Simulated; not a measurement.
Computed with DFT PBE, scalar-relativistic, plane waves, PAW. Settings: cutoff 420 eV, Γ-centred meshes spaced at most about 0.3 Å⁻¹ (2π included), Gaussian smearing. No spin polarisation.

Temperature and zero-point effects are left out.

Compare these two cells of Si3N4, each relaxed at this level.

A.

```
Si N
1.0
     7.66336    0.00000    0.00000
    -3.83168    6.63667    0.00000
     0.00000    0.00000    2.92651
Si N
6 8
Direct
  0.76890 0.17500 0.25000
  0.59390 0.76890 0.75000
  0.82500 0.59390 0.25000
  0.23110 0.82500 0.75000
  0.40610 0.23110 0.25000
  0.17500 0.40610 0.75000
  0.03084 0.33000 0.25000
  0.70084 0.03084 0.75000
  0.67000 0.70084 0.25000
  0.96916 0.67000 0.75000
  0.29916 0.96916 0.25000
  0.33000 0.29916 0.75000
  0.33333 0.66667 0.75000
  0.66667 0.33333 0.25000
```

B.

```
Si N
1.0
     4.13078    0.00000    0.00000
     0.00000    4.13078    0.00000
     0.00000    0.00000    4.13078
Si N
3 4
Direct
  0.00000 0.00000 0.50000
  0.50000 0.00000 0.00000
  0.00000 0.50000 0.00000
  0.23952 0.23952 0.76048
  0.76048 0.76048 0.76048
  0.23952 0.76048 0.23952
  0.76048 0.23952 0.23952
```

Task: Which form is favoured at zero pressure, and by what margin per atom?

Result: A is lower, by 243 meV/atom. A has space group P6_3/m (No. 176), 10.6 Å³/atom and a gap of 4.27 eV on its mesh; B has space group P-43m (No. 215), 10.1 Å³/atom and a gap of 2.73 eV. The lower one is the more open, so pressure narrows the difference. In A, Si has 4 N at 1.74–1.75 Å; N on a site of symmetry m has 3 Si at 1.75 Å; N on a site of symmetry -6 has 3 Si at 1.74 Å. In B, Si is surrounded by 4 N at 1.77 Å; around N lie 3 Si at 1.77 Å. Origin: A, reached from a measured cell (COD), among other starts; B, invented.

Kohn–Sham gaps at this level usually fall short of measured ones. Cells relaxed within their symmetry can be saddle points.
